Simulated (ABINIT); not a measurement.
# SiTe2 (P-3m1) in ABINIT: reference runs

Aim: a first look at SiTe2 with PBE, on the cell as given and on a disturbed one.

Everything below comes from runs of ABINIT 10.8.3 (patched build). Logs are shortened: lines on timing, memory, paths and dates and some standing lists are left out, and cuts for length are marked. The log counts tension as positive stress, the text compression.

### Step 1. Starting point

The structure is trigonal, space group P-3m1 (No. 164). The conventional cell has a = 3.800 Å, b = 3.800 Å, c = 7.079 Å, α = 90.00°, β = 90.00°, γ = 120.00°. Te (site symmetry 3m) is surrounded by 3 Si at 2.72 Å. Around Si (site symmetry -3m) lie 6 Te at 2.72 Å.

The cell comes from a database or a generator and needn't be the stable form of this composition.

### Step 2. Single point, PBE

The input, run.abi:

```
# Pseudopotentials
pp_dirpath "./"
pseudos "Te.GGA_PBE-JTH.xml, Si.GGA_PBE-JTH.xml"

# Structure
structure "poscar:POSCAR"
natom 3

# Plane-wave basis
ecut 408.170794 eV
pawecutdg 30.0

# k points
kptopt 1
ngkpt 8 8 4
nshiftk 1
shiftk 0.0 0.0 0.0

# Exchange and correlation
ixc 11

# Bands and occupations
nband 12
occopt 3
tsmear 0.05 eV

# SCF cycle
nstep 100
tolvrs 1.0e-9

# Output
iomode 3
prtwf 0
prteig 0
prtebands 0
prtden 1
prtvha 1
prtvclmb 1
prtpot 1
```

The input, POSCAR:

```
SiTe2
1.0
    3.8004703723      0.0000000000      0.0000000000
   -1.9002351861      3.2913038887      0.0000000000
    0.0000000000      0.0000000000      7.0790864000
Te Si
2 1
Direct
    0.6666666667      0.3333333333      0.2265916000  Te
    0.3333333333      0.6666666667      0.7734084000  Te
    0.0000000000      0.0000000000      0.0000000000  Si
```

Potentials or basis: JTH PAW PBE v2.0.

The run is started by

```
> abinit run.abi > log 2>&1
```

run.abo:

```text
.Version 10.8.3 of ABINIT
 Symmetries : space group P-3 m 1 (#164); Bravais hP (primitive hexag.)
================================================================================
 Values of the parameters that define the memory need of the present run
     intxc =       0    ionmov =       0      iscf =      17    lmnmax =       8
     lnmax =       4     mgfft =      48  mpssoang =       2    mqgrid =    3299
     natom =       3  nloc_mem =       2    nspden =       1   nspinor =       1
    nsppol =       1      nsym =      12    n1xccc =       1    ntypat =       2
    occopt =       3   xclevel =       2
       mpw =        1668          nfft =       34992          nkpt =          35
 PAW method is used; the additional fine FFT grid is defined by:
   mgfftf=        72    nfftf =     93312
================================================================================
================================================================================

--------------------------------------------------------------------------------
------------- Echo of variables that govern the present computation ------------
--------------------------------------------------------------------------------
 -outvars: echo values of preprocessed input variables --------
            acell      1.0000000000E+00  1.0000000000E+00  1.0000000000E+00 Bohr
              amu      1.27600000E+02  2.80855000E+01
             ecut      1.50000000E+01 Hartree
              ixc          11
         kptrlatt        8    0    0      0    8    0      0    0    4
          kptrlen      5.35101381E+01
            natom           3
            nband          12
            ngfft          27      27      48
          ngfftdg          36      36      72
             nkpt          35
            nstep         100
             nsym          12
           ntypat           2
           occopt           3
        pawecutdg      3.00000000E+01 Hartree
         pawxcdev           0
        prtebands           0
           prteig           0
           prtpot           1
         prtvclmb           1
           prtvha           1
            prtwf           0
            rprim      7.1818481533E+00  0.0000000000E+00  0.0000000000E+00
                      -3.5909240765E+00  6.2196629468E+00  0.0000000000E+00
                       0.0000000000E+00  0.0000000000E+00  1.3377534518E+01
          spgroup         164
           tolvrs      1.00000000E-09
           tsmear      1.83746611E-03 Hartree
            typat      1  1  2
           useylm           1
           xangst      1.9002351862E+00  1.0971012962E+00  1.6040615139E+00
                       3.3332910991E-11  2.1942025925E+00  5.4750248861E+00
                       0.0000000000E+00  0.0000000000E+00  0.0000000000E+00
            xcart      3.5909240767E+00  2.0732209823E+00  3.0312369504E+00
                       6.2990072753E-11  4.1464419645E+00  1.0346297567E+01
                       0.0000000000E+00  0.0000000000E+00  0.0000000000E+00
             xred      6.6666666667E-01  3.3333333333E-01  2.2659160000E-01
                       3.3333333333E-01  6.6666666667E-01  7.7340840000E-01
                       0.0000000000E+00  0.0000000000E+00  0.0000000000E+00
            znucl       52.00000   14.00000

================================================================================

 chkinp: Checking input parameters for consistency.

================================================================================
== DATASET  1 ==================================================================

--- !DatasetInfo
iteration_state: {dtset: 1, }
dimensions: {natom: 3, nkpt: 35, mband: 12, nsppol: 1, nspinor: 1, nspden: 1, mpw: 1668, }
cutoff_energies: {ecut:  15.0, pawecutdg:  30.0, }
electrons: {nelect:   1.60000000E+01, charge:   0.00000000E+00, occopt:   3.00000000E+00, tsmear:   1.83746611E-03, }
meta: {optdriver: 0, ionmov: 0, optcell: 0, iscf: 17, paral_kgb: 0, }
...

 Exchange-correlation functional for the present dataset will be:
  GGA: Perdew-Burke-Ernzerhof functional - ixc=11
  J.P.Perdew, K.Burke, M.Ernzerhof, PRL 77, 3865 (1996)

 Real(R)+Recip(G) space primitive vectors, cartesian coordinates (Bohr,Bohr^-1):
 R(1)=  7.1818482  0.0000000  0.0000000  G(1)=  0.1392399  0.0803902  0.0000000
 R(2)= -3.5909241  6.2196629  0.0000000  G(2)=  0.0000000  0.1607804  0.0000000
 R(3)=  0.0000000  0.0000000 13.3775345  G(3)=  0.0000000  0.0000000  0.0747522
 Unit cell volume ucvol=  5.9755674E+02 bohr^3
 Angles (23,13,12)=  9.00000000E+01  9.00000000E+01  1.20000000E+02 degrees

 Coarse grid specifications (used for wave-functions):

 getcut: wavevector=  0.0000  0.0000  0.0000  ngfft=  27  27  48
         ecut(hartree)=     15.000   => boxcut(ratio)=   2.05804

 Fine grid specifications (used for densities):

 getcut: wavevector=  0.0000  0.0000  0.0000  ngfft=  36  36  72
         ecut(hartree)=     30.000   => boxcut(ratio)=   2.03301
[... 64 lines left out ...]
lattice_volume:   5.9755674E+02
convergence: {deltae: -3.462E-09, res2:  1.863E-10, residm:  9.306E-06, diffor: null, }
etotal    :  -2.06234832E+01
entropy   :   0.00000000E+00
fermie    :  -1.67178966E-01
cartesian_stress_tensor: # hartree/bohr^3
- [ -7.61336838E-06,  -1.53087138E-13,   0.00000000E+00, ]
- [ -1.53087138E-13,  -7.61336813E-06,   0.00000000E+00, ]
- [  0.00000000E+00,   0.00000000E+00,  -6.08946125E-05, ]
pressure_GPa:   7.4652E-01
xred      :
- [  6.6667E-01,   3.3333E-01,   2.2659E-01, Te]
- [  3.3333E-01,   6.6667E-01,   7.7341E-01, Te]
- [  0.0000E+00,   0.0000E+00,   0.0000E+00, Si]
cartesian_forces: # hartree/bohr
- [ -1.62466945E-28,  -5.05078724E-29,   4.94778652E-03, ]
- [  1.74964402E-28,   5.77232828E-29,  -4.94778652E-03, ]
- [ -1.24974573E-29,  -7.21541035E-30,  -0.00000000E+00, ]
force_length_stats: {min:   1.44308207E-29, max:   4.94778652E-03, mean:   3.29852435E-03, }
...

 Integrated electronic density in atomic spheres:
 ------------------------------------------------
 Atom  Sphere_radius  Integrated_density
    1        2.31107          3.11740086
    2        2.31107          3.11740086
    3        1.90945          1.40030653

================================================================================

 ----iterations are completed or convergence reached----

 Mean square residual over all n,k,spin=   30.932E-09; max=  93.063E-07
 reduced coordinates (array xred) for    3 atoms
       0.666666666667      0.333333333333      0.226591600000
       0.333333333333      0.666666666667      0.773408400000
       0.000000000000      0.000000000000      0.000000000000
 rms dE/dt=  3.1202E-02; max dE/dt=  6.6189E-02; dE/dt below (all hartree)
    1       0.000000000000     -0.000000000000     -0.066189185015
    2      -0.000000000000      0.000000000000      0.066189185015
    3       0.000000000000      0.000000000000      0.000000000000

 cartesian coordinates (angstrom) at end:
    1      1.90023518616667     1.09710129623333     1.60406151391424
    2      0.00000000003333     2.19420259246667     5.47502488608576
    3      0.00000000000000     0.00000000000000     0.00000000000000

 cartesian forces (hartree/bohr) at end:
    1     -0.00000000000000    -0.00000000000000     0.00494778652433
    2      0.00000000000000     0.00000000000000    -0.00494778652433
    3     -0.00000000000000    -0.00000000000000    -0.00000000000000
 frms,max,avg= 2.3324089E-03 4.9477865E-03   0.000E+00  0.000E+00  0.000E+00 h/b

 cartesian forces (eV/Angstrom) at end:
    1     -0.00000000000000    -0.00000000000000     0.25442541268514
    2      0.00000000000000     0.00000000000000    -0.25442541268514
    3     -0.00000000000000    -0.00000000000000    -0.00000000000000
 frms,max,avg= 1.1993729E-01 2.5442541E-01   0.000E+00  0.000E+00  0.000E+00 e/A
 length scales=  1.000000000000  1.000000000000  1.000000000000 bohr
              =  0.529177210544  0.529177210544  0.529177210544 angstroms
 Fermi (or HOMO) energy (hartree) =  -0.16718   Average Vxc (hartree)=  -0.33361
 Eigenvalues (hartree) for nkpt=  35  k points:
 kpt#   1, nband= 12, wtk=  0.00391, kpt=  0.0000  0.0000  0.0000 (reduced coord)
  -0.66097   -0.58894   -0.40178   -0.20272   -0.19086   -0.19086   -0.17040   -0.17040
  -0.13188   -0.05219   -0.04454   -0.04454
      occupation numbers for kpt#   1
   2.00000    2.00000    2.00000    2.00000    1.99999    1.99999    1.70454    1.70454
   0.00000    0.00000    0.00000    0.00000
 prteigrs : prtvol=0 or 1, do not print more k-points.

--- !EnergyTerms
iteration_state     : {dtset: 1, }
comment             : Components of total free energy in Hartree
kinetic             :  6.38543774856404E+00
hartree             :  2.81460198480233E+00
xc                  : -1.05277636049069E+01
Ewald energy        : -1.91765584239825E+01
psp_core            :  6.02617171221727E+00
local_psp           : -5.36881620262523E+00
PAW spherical_terms : -7.76128983271896E-01
internal            : -2.06230557692029E+01
'-kT*entropy'       : -4.26863274917578E-04
total_energy        : -2.06234826324778E+01
total_energy_eV     : -5.61193551649635E+02
...

--- !EnergyTermsDC
iteration_state     : {dtset: 1, }
comment             : '"Double-counting" decomposition of free energy'
band_energy         : -5.76983688871907E+00
Ewald energy        : -1.91765584239825E+01
psp_core            :  6.02617171221727E+00
xc_dc               : -5.60526199228646E+00
PAW spherical_terms :  3.90242928796715E+00
internal            : -2.06230563048036E+01
'-kT*entropy'       : -4.26863274917578E-04
total_energy_dc     : -2.06234831680785E+01
total_energy_dc_eV  : -5.61193566224073E+02
...

--- !EnergyTermsWithPAWCore
iteration_state     : {dtset: 1, }
comment             : 'Components of total free energy, including PAW core contributions'
Total energy        : -1.38792240009120E+04
Total energy DC     : -1.38792240014476E+04
Total energy (eV)   : -3.77672925083307E+05
Total energy DC (eV): -3.77672925097882E+05
...

 Cartesian components of stress tensor (hartree/bohr^3)
  sigma(1 1)= -7.61336838E-06  sigma(3 2)=  0.00000000E+00
  sigma(2 2)= -7.61336813E-06  sigma(3 1)=  0.00000000E+00
  sigma(3 3)= -6.08946125E-05  sigma(2 1)= -1.53087138E-13

-Cartesian components of stress tensor (GPa)         [Pressure=  7.4652E-01 GPa]
- sigma(1 1)= -2.23993031E-01  sigma(3 2)=  0.00000000E+00
- sigma(2 2)= -2.23993024E-01  sigma(3 1)=  0.00000000E+00
- sigma(3 3)= -1.79158135E+00  sigma(2 1)= -4.50397911E-09

== END DATASET(S) ==============================================================
================================================================================

 -outvars: echo values of variables after computation  --------
            acell      1.0000000000E+00  1.0000000000E+00  1.0000000000E+00 Bohr
           etotal     -2.0623483168E+01
            fcart     -1.6246694516E-28 -5.0507872432E-29  4.9477865243E-03
                       1.7496440248E-28  5.7723282780E-29 -4.9477865243E-03
                      -1.2497457320E-29 -7.2154103476E-30 -0.0000000000E+00
            rprim      7.1818481533E+00  0.0000000000E+00  0.0000000000E+00
                      -3.5909240765E+00  6.2196629468E+00  0.0000000000E+00
                       0.0000000000E+00  0.0000000000E+00  1.3377534518E+01
           strten     -7.6133683827E-06 -7.6133681262E-06 -6.0894612475E-05
                       0.0000000000E+00  0.0000000000E+00 -1.5308713831E-13
           xangst      1.9002351862E+00  1.0971012962E+00  1.6040615139E+00
                       3.3332910991E-11  2.1942025925E+00  5.4750248861E+00
                       0.0000000000E+00  0.0000000000E+00  0.0000000000E+00
             xred      6.6666666667E-01  3.3333333333E-01  2.2659160000E-01
                       3.3333333333E-01  6.6666666667E-01  7.7340840000E-01
                       0.0000000000E+00  0.0000000000E+00  0.0000000000E+00
 Calculation completed.
```

It took 41 s on 1 thread of Intel Xeon at 2.70GHz, shared host; peak memory 0.13 GiB.

Results:

```
Free energy                                           : -561.1936 eV
Pressure                                              : 0.7 GPa
Largest force                                         : 0.254 eV/Å
Band gap on the k mesh                                : none (metal or under the smearing width)
Valence electrons inside the program's atomic spheres : Te 3.12; Si 1.40
```

Forces in eV/Å, atoms in the order of the input:
```
Te   0.000  0.000  0.254
Te   0.000  0.000 -0.254
Si   0.000  0.000  0.000
```

Stress tensor (GPa, compression positive):
```
0.22 0.00 0.00
0.00 0.22 0.00
0.00 0.00 1.79
```

Caveat: this functional lacks dispersion, which binds the layers, so the pressure and a relaxed spacing across them are unreliable.

### Step 3. Single point, PBE (atoms moved at random, drawn with an rms of 0.05 Å)

The input, run.abi:

```
# Pseudopotentials
pp_dirpath "./"
pseudos "Te.GGA_PBE-JTH.xml, Si.GGA_PBE-JTH.xml"

# Structure
acell 7.1818481484 7.1818481483 13.3775345086
rprim
     1.0000000000     0.0000000000     0.0000000000
    -0.5000000000     0.8660254038     0.0000000000
     0.0000000000     0.0000000000     1.0000000000
ntypat 2
znucl 52 14
natom 3
typat 1 1 2
xred
     0.6856690000     0.3446050000     0.2295410000
     0.3173730000     0.6601390000     0.7723520000
     0.0031700000     0.0046700000    -0.0004470000
chkprim 0
chksymtnons 0
tolsym 1.0e-6

# Plane-wave basis
ecut 15.0
pawecutdg 30.0

# k points
kptopt 1
ngkpt 8 8 4
nshiftk 1
shiftk 0.0 0.0 0.0

# Exchange and correlation
ixc 11

# Bands and occupations
nband 12
occopt 3
tsmear 0.00183747

# SCF cycle
nstep 100
tolvrs 1.0e-9

# Output
iomode 3
prtwf 0
prtden 0
prteig 0
prtebands 0
enunit 2
```

Potentials or basis: JTH PAW PBE v2.0.

The run is started by

```
> abinit run.abi > log 2>&1
```

Run time: 1.9 min. Hardware: 1 thread of Intel Xeon at 2.70GHz, shared host; peak memory 0.16 GiB.

The run converged. Its results:

| Property | Result |
| --- | --- |
| Free energy | -561.1872 eV |
| Pressure | 0.4 GPa |
| Largest force | 0.263 eV/Å |
| Band gap on the k mesh | none (metal or under the smearing width) |
| Valence electrons inside the program's atomic spheres | Te 3.11; Si 1.40 |

Forces on the atoms (eV/Å):
```
Te  -0.156 -0.078  0.074
Te   0.169  0.116 -0.165
Si  -0.013 -0.038  0.091
```

Stress tensor (GPa, compression positive):
```
-0.14 -0.41 -0.88
-0.41  0.34 -0.53
-0.88 -0.53  1.03
```

Levels at points of the mesh, in eV from the Fermi level:
```tsv
k point	band 5	band 6	band 7	band 8	band 9	band 10	band 11	band 12
(0.00, 0.00, 0.00)	-0.82	-0.41	-0.08	-0.07	0.91	2.93	3.32	3.51
(0.50, 0.00, 0.00)	-3.14	-2.87	-1.98	-0.51	-0.17	2.76	4.12	4.19
(0.00, 0.50, 0.00)	-3.34	-2.77	-1.72	-0.51	-0.11	2.80	3.88	4.19
(0.50, 0.50, 0.00)	-3.34	-2.77	-1.72	-0.51	-0.11	2.80	3.88	4.19
(0.00, 0.00, 0.50)	-0.83	-0.44	-0.03	-0.01	1.74	2.80	3.14	3.37
(0.50, 0.00, 0.50)	-2.82	-2.59	-1.31	-0.77	-0.68	2.56	3.65	3.80
(0.00, 0.50, 0.50)	-2.83	-2.64	-1.26	-0.77	-0.53	2.64	3.60	3.91
(0.50, 0.50, 0.50)	-2.83	-2.64	-1.26	-0.77	-0.53	2.64	3.60	3.91
```

The run has no spin-orbit coupling, so splittings on Te are missing.
